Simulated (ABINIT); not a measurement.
# Ir (P-1) in ABINIT: reference runs

Reference runs on Ir: the cell as given.

Everything below comes from runs of ABINIT 10.8.3 (patched build). Logs are shortened: lines on timing, memory, paths and dates and some standing lists are left out, and cuts for length are marked. The log counts tension as positive stress, the text compression.

**1. The structure**

The typed cell holds 1 atom: a = 2.542 Å, b = 2.611 Å, c = 2.995 Å, α = 58.28°, β = 61.38°, γ = 59.90°.

This isn't the form of Ir at room conditions, which is fcc.

**2. Single point, PBE**

Input file run.abi:

```
pp_dirpath "./"
pseudos "Ir.GGA_PBE-JTH.xml"

acell 3*1.0
rprim
     0.1218292638     3.4720991421     3.3184514069
     3.6694950198     0.1463309236     3.2939497659
     4.1060439211     3.8841464025    -0.2902179966
ntypat 1
znucl 77
natom 1
typat 1
xred
     0.0000000000     0.0000000000     0.0000000000
chkprim 0
chksymtnons 0
tolsym 1.0e-6

ecut 16.0
pawecutdg 32.0
pawxcdev 0

kptopt 1
ngkpt 12 13 11
nshiftk 1
shiftk 0.0 0.0 0.0

ixc 11

nband 12
occopt 3
tsmear 0.05 eV

nstep 100
tolvrs 1.0e-9

iomode 3
prtwf 0
prtden 0
prteig 0
prtebands 0
enunit 2
```

Potentials or basis: JTH PAW PBE v2.0.

Launch:

```
> abinit run.abi > log 2>&1
```

run.abo:

```text
.Version 10.8.3 of ABINIT
 Symmetries : space group P-1 (#  2); Bravais aP (primitive triclinic)
================================================================================
 Values of the parameters that define the memory need of the present run
     intxc =       0    ionmov =       0      iscf =      17    lmnmax =      18
     lnmax =       6     mgfft =      24  mpssoang =       3    mqgrid =    3001
     natom =       1  nloc_mem =       2    nspden =       1   nspinor =       1
    nsppol =       1      nsym =       2    n1xccc =       1    ntypat =       1
    occopt =       3   xclevel =       2
       mpw =         302          nfft =        7776          nkpt =         859
 PAW method is used; the additional fine FFT grid is defined by:
   mgfftf=        30    nfftf =     21870
================================================================================
================================================================================

--------------------------------------------------------------------------------
------------- Echo of variables that govern the present computation ------------
--------------------------------------------------------------------------------
 -outvars: echo values of preprocessed input variables --------
            acell      1.0000000000E+00  1.0000000000E+00  1.0000000000E+00 Bohr
              amu      1.92220000E+02
          chkprim           0
      chksymtnons           0
             ecut      1.60000000E+01 Hartree
           enunit           2
                       outvar_i_n : Printing only first  50 k-points.
              ixc          11
                       outvar_i_n : Printing only first  50 k-points.
         kptrlatt       12    0    0      0   13    0      0    0   11
          kptrlen      5.76530188E+01
            natom           1
            nband          12
            ngfft          18      18      24
          ngfftdg          27      27      30
             nkpt         859
            nstep         100
             nsym           2
           ntypat           1
                       prtocc : prtvol=0, do not print more k-points.
           occopt           3
        pawecutdg      3.20000000E+01 Hartree
         pawxcdev           0
           prtden           0
        prtebands           0
           prteig           0
            prtwf           0
            rprim      1.2182926380E-01  3.4720991421E+00  3.3184514069E+00
                       3.6694950198E+00  1.4633092360E-01  3.2939497659E+00
                       4.1060439211E+00  3.8841464025E+00 -2.9021799660E-01
          spgroup           2
           tolsym      1.00000000E-06
           tolvrs      1.00000000E-09
           tsmear      1.83746611E-03 Hartree
            typat      1
           useylm           1
                       outvars : Printing only first  50 k-points.
            znucl       77.00000

================================================================================

 chkinp: Checking input parameters for consistency.

================================================================================
== DATASET  1 ==================================================================

--- !DatasetInfo
iteration_state: {dtset: 1, }
dimensions: {natom: 1, nkpt: 859, mband: 12, nsppol: 1, nspinor: 1, nspden: 1, mpw: 302, }
cutoff_energies: {ecut:  16.0, pawecutdg:  32.0, }
electrons: {nelect:   1.50000000E+01, charge:   0.00000000E+00, occopt:   3.00000000E+00, tsmear:   1.83746611E-03, }
meta: {optdriver: 0, ionmov: 0, optcell: 0, iscf: 17, paral_kgb: 0, }
...

 Exchange-correlation functional for the present dataset will be:
  GGA: Perdew-Burke-Ernzerhof functional - ixc=11
  J.P.Perdew, K.Burke, M.Ernzerhof, PRL 77, 3865 (1996)

 Real(R)+Recip(G) space primitive vectors, cartesian coordinates (Bohr,Bohr^-1):
 R(1)=  0.1218293  3.4720991  3.3184514  G(1)= -0.1359847  0.1545593  0.1446222
 R(2)=  3.6694950  0.1463309  3.2939498  G(2)=  0.1472176 -0.1447181  0.1460139
 R(3)=  4.1060439  3.8841464 -0.2902180  G(3)=  0.1160125  0.1247459 -0.1347809
 Unit cell volume ucvol=  9.4397788E+01 bohr^3
 Angles (23,13,12)=  5.82796075E+01  6.13825134E+01  5.99014125E+01 degrees

 Coarse grid specifications (used for wave-functions):

 getcut: wavevector=  0.0000  0.0000  0.0000  ngfft=  18  18  24
         ecut(hartree)=     16.000   => boxcut(ratio)=   2.03036

 Fine grid specifications (used for densities):

 getcut: wavevector=  0.0000  0.0000  0.0000  ngfft=  27  27  30
         ecut(hartree)=     32.000   => boxcut(ratio)=   2.07127

--- Pseudopotential description ------------------------------------------------
- pspini: atom type   1  psp file is ./Ir.GGA_PBE-JTH.xml
 Pseudopotential format is: paw10
 basis_size (lnmax)=  6 (lmn_size= 18), orbitals=   0   0   1   1   2   2
 Spheres core radius: rc_sph= 2.51065676
 Shapefunction is SIN type: shapef(r)=[sin(pi*r/rshp)/(pi*r/rshp)]**2
 Radius for shape functions =  2.20407242
 Compensation charge density is not taken into account in XC energy/potential

   5.25859805E+02                                ecore*ucvol(ha*bohr**3)
--------------------------------------------------------------------------------

[... 7 lines left out ...]

     iter   Etot(hartree)      deltaE(h)  residm     nres2
 ETOT  1  -75.906080568653    -7.591E+01 3.337E+01 2.543E+00
 ETOT  2  -77.044810941528    -1.139E+00 2.597E-01 3.361E+00
 ETOT  3  -77.032956991782     1.185E-02 2.542E-01 7.955E-01
 ETOT  4  -77.030818830003     2.138E-03 5.198E-02 4.295E-02
 ETOT  5  -77.030943262120    -1.244E-04 1.129E-01 4.435E-04
 ETOT  6  -77.030954647125    -1.139E-05 1.311E-02 1.119E-04
 ETOT  7  -77.030954272897     3.742E-07 1.291E-03 1.788E-05
 ETOT  8  -77.030954286486    -1.359E-08 1.566E-03 2.526E-07
 ETOT  9  -77.030954287914    -1.428E-09 5.571E-04 3.373E-07
 ETOT 10  -77.030954286370     1.544E-09 9.724E-04 3.378E-09
 ETOT 11  -77.030954286468    -9.751E-11 1.837E-04 2.262E-10

 At SCF step   11       nres2   =  2.26E-10 < tolvrs=  1.00E-09 =>converged.

 Cartesian components of stress tensor (hartree/bohr^3)
  sigma(1 1)= -6.01138740E-04  sigma(3 2)= -8.18535820E-04
  sigma(2 2)= -1.22622747E-03  sigma(3 1)= -7.14928597E-04
  sigma(3 3)= -1.08788751E-03  sigma(2 1)=  8.88506353E-04

--- !ResultsGS
iteration_state: {dtset: 1, }
comment   : Summary of ground state results
lattice_vectors:
- [  0.1218293,   3.4720991,   3.3184514, ]
- [  3.6694950,   0.1463309,   3.2939498, ]
- [  4.1060439,   3.8841464,  -0.2902180, ]
lattice_lengths: [   4.80442,    4.93323,    5.65954, ]
lattice_angles: [ 58.280,  61.383,  59.901, ] # degrees, (23, 13, 12)
lattice_volume:   9.4397788E+01
convergence: {deltae: -9.751E-11, res2:  2.262E-10, residm:  1.837E-04, diffor: null, }
etotal    :  -7.70309543E+01
entropy   :   0.00000000E+00
fermie    :   5.64687875E-01
cartesian_stress_tensor: # hartree/bohr^3
- [ -6.01138740E-04,   8.88506353E-04,  -7.14928597E-04, ]
- [  8.88506353E-04,  -1.22622747E-03,  -8.18535820E-04, ]
- [ -7.14928597E-04,  -8.18535820E-04,  -1.08788751E-03, ]
pressure_GPa:   2.8590E+01
xred      :
- [  0.0000E+00,   0.0000E+00,   0.0000E+00, Ir]
cartesian_forces: # hartree/bohr
- [ -0.00000000E+00,  -0.00000000E+00,  -0.00000000E+00, ]
force_length_stats: {min:   0.00000000E+00, max:   0.00000000E+00, mean:   0.00000000E+00, }
...

 Integrated electronic density in atomic spheres:
 ------------------------------------------------
 Atom  Sphere_radius  Integrated_density
    1        2.51066         13.73956458

================================================================================

 ----iterations are completed or convergence reached----

 Mean square residual over all n,k,spin=   12.238E-08; max=  18.372E-05
 reduced coordinates (array xred) for    1 atoms
       0.000000000000      0.000000000000      0.000000000000
 rms dE/dt=  0.0000E+00; max dE/dt=  0.0000E+00; dE/dt below (all hartree)
    1       0.000000000000      0.000000000000      0.000000000000

 cartesian coordinates (angstrom) at end:
    1      0.00000000000000     0.00000000000000     0.00000000000000

 cartesian forces (hartree/bohr) at end:
    1     -0.00000000000000    -0.00000000000000    -0.00000000000000
 frms,max,avg= 0.0000000E+00 0.0000000E+00   0.000E+00  0.000E+00  0.000E+00 h/b

 cartesian forces (eV/Angstrom) at end:
    1     -0.00000000000000    -0.00000000000000    -0.00000000000000
 frms,max,avg= 0.0000000E+00 0.0000000E+00   0.000E+00  0.000E+00  0.000E+00 e/A
 length scales=  1.000000000000  1.000000000000  1.000000000000 bohr
              =  0.529177210544  0.529177210544  0.529177210544 angstroms
 Fermi (or HOMO) energy (hartree) =   0.56469   Average Vxc (hartree)=  -0.48737
 Eigenvalues (hartree) for nkpt= 859  k points:
 kpt#   1, nband= 12, wtk=  0.00058, kpt=  0.0000  0.0000  0.0000 (reduced coord)
  -1.24750   -1.24366   -1.24165    0.15588    0.36561    0.42944    0.44977    0.52119
   0.56756    0.77037    1.05634    1.17176
      occupation numbers for kpt#   1
   2.00000    2.00000    2.00000    2.00000    2.00000    2.00000    2.00000    2.00000
   0.34706    0.00000    0.00000    0.00000
 prteigrs : prtvol=0 or 1, do not print more k-points.

 Fermi (or HOMO) energy (eV) =  15.36594   Average Vxc (eV)= -13.26190
 Eigenvalues (   eV  ) for nkpt= 859  k points:
 kpt#   1, nband= 12, wtk=  0.00058, kpt=  0.0000  0.0000  0.0000 (reduced coord)
 -33.94624  -33.84180  -33.78689    4.24172    9.94880   11.68563   12.23899   14.18223
  15.44398   20.96286   28.74459   31.88512
 prteigrs : prtvol=0 or 1, do not print more k-points.

--- !EnergyTerms
iteration_state     : {dtset: 1, }
comment             : Components of total free energy in Hartree
kinetic             :  9.68286600751885E+00
hartree             :  8.36022236275481E+00
xc                  : -3.63407049727057E+00
Ewald energy        : -7.10868320646815E+01
psp_core            :  5.57067930757534E+00
local_psp           : -3.33814278217567E+01
PAW spherical_terms :  7.45797144711256E+00
internal            : -7.70305912587472E+01
'-kT*entropy'       : -3.71812919382782E-04
total_energy        : -7.70309630716666E+01
total_energy_eV     : -2.09611928904302E+03
...

--- !EnergyTermsDC
iteration_state     : {dtset: 1, }
comment             : '"Double-counting" decomposition of free energy'
band_energy         : -3.83536417384907E+00
Ewald energy        : -7.10868320646815E+01
psp_core            :  5.57067930757534E+00
xc_dc               : -7.54168939330131E+00
PAW spherical_terms : -1.37376149292000E-01
internal            : -7.70305824735485E+01
'-kT*entropy'       : -3.71812919382782E-04
total_energy_dc     : -7.70309542864679E+01
total_energy_dc_eV  : -2.09611904998558E+03
...

--- !EnergyTermsWithPAWCore
iteration_state     : {dtset: 1, }
comment             : 'Components of total free energy, including PAW core contributions'
Total energy        : -1.78278727094905E+04
Total energy DC     : -1.78278727007053E+04
Total energy (eV)   : -4.85121130242131E+05
Total energy DC (eV): -4.85121130003074E+05
...

 Cartesian components of stress tensor (hartree/bohr^3)
  sigma(1 1)= -6.01138740E-04  sigma(3 2)= -8.18535820E-04
  sigma(2 2)= -1.22622747E-03  sigma(3 1)= -7.14928597E-04
  sigma(3 3)= -1.08788751E-03  sigma(2 1)=  8.88506353E-04

-Cartesian components of stress tensor (GPa)         [Pressure=  2.8590E+01 GPa]
- sigma(1 1)= -1.76861124E+01  sigma(3 2)= -2.40821552E+01
- sigma(2 2)= -3.60768578E+01  sigma(3 1)= -2.10339255E+01
- sigma(3 3)= -3.20067557E+01  sigma(2 1)=  2.61407594E+01

== END DATASET(S) ==============================================================
================================================================================

 -outvars: echo values of variables after computation  --------
            acell      1.0000000000E+00  1.0000000000E+00  1.0000000000E+00 Bohr
           etotal     -7.7030954286E+01
            fcart     -0.0000000000E+00 -0.0000000000E+00 -0.0000000000E+00
            rprim      1.2182926380E-01  3.4720991421E+00  3.3184514069E+00
                       3.6694950198E+00  1.4633092360E-01  3.2939497659E+00
                       4.1060439211E+00  3.8841464025E+00 -2.9021799660E-01
           strten     -6.0113874048E-04 -1.2262274725E-03 -1.0878875146E-03
                      -8.1853581951E-04 -7.1492859668E-04  8.8850635264E-04
 Calculation completed.
```

It took 72 s on 1 thread of Arm Neoverse V2, shared host; peak memory 0.2 GiB.

What came out:

```yaml
Free_energy: -2096.1190 eV
Pressure: 28.6 GPa
Band_gap_on_the_k_mesh: none (metal or under the smearing width)
```

Caveat: the pressure on the cell as given is tens of GPa; the atomic spheres overlap.
